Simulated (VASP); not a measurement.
# WSeS under changes of volume

One of the cells (32.372 Å³/atom); the others are scaled copies at fixed shape and fractional positions:

```xyz
6
Lattice="3.2078 0.0000 0.0000 -1.6039 2.7780 0.0000 0.0000 0.0000 21.7958" Properties=species:S:1:pos:R:3 pbc="T T T"
W     0.0000    1.8520    9.8020
W     0.0000    0.0000    3.3163
Se    0.0000    0.0000    8.0987
Se    0.0000    0.0000   11.5028
S     0.0000    1.8520    4.8639
S     0.0000    1.8520    1.7706
```

* Program: VASP 6.6.1
* Functional: PBEsol
* Potentials or basis: VASP PAW PBE potentials, release 64 (W_sv, Se, S)
* Cutoff: 520 eV
* k mesh: 8 × 8 × 2
* Occupations: gaussian, width 0.02 eV
* Spin: no spin polarisation

```csv
volume (Å³/atom),energy over the lowest point (meV/atom),gap on the mesh (eV),largest force (eV/Å)
31.077,?,?,?
31.724,3.67,1.50,0.367
32.372,0.00,1.44,0.017
33.019,3.65,1.38,0.356
33.667,13.87,1.32,0.671
```

Question: What does the run at 31.077 Å³/atom give?

Answer: Energy over the lowest point 15.50 meV/atom; gap on the mesh 1.54 eV; largest force 0.772 eV/Å.

Worked out: A Birch-Murnaghan fit of order 2 (a polynomial in V^(-2/3)) to the other rows has its minimum at 32.36 Å³/atom with B0 = V·E''(V) = 90 GPa at fixed shape and positions, which overstates the stiffness. It gives 15.37 meV/atom at 31.077 Å³/atom, against the run's 15.50. A straight line through the other rows of the gap, of slope -3.03 eV per unit of ln V, extrapolates to 1.56 eV, against the run's 1.54.

Energies are extrapolated to zero smearing.

Caveats: the PAW data sets were made with another functional, which shifts forces and pressure a little; spin-orbit coupling is left out, which moves the levels of the heavy elements.

A mesh can miss the band edges.

Time and hardware: 5 timed runs behind this (PBEsol equation of state; inputs of 6 atoms) needed 41 to 51 s of wall time each (median 45 s), on 2 MPI ranks of Intel Xeon 6975P-C (Granite Rapids). Launch command: `mpirun -np 2 vasp_std > vasp.out`. The hosts were shared with other jobs.
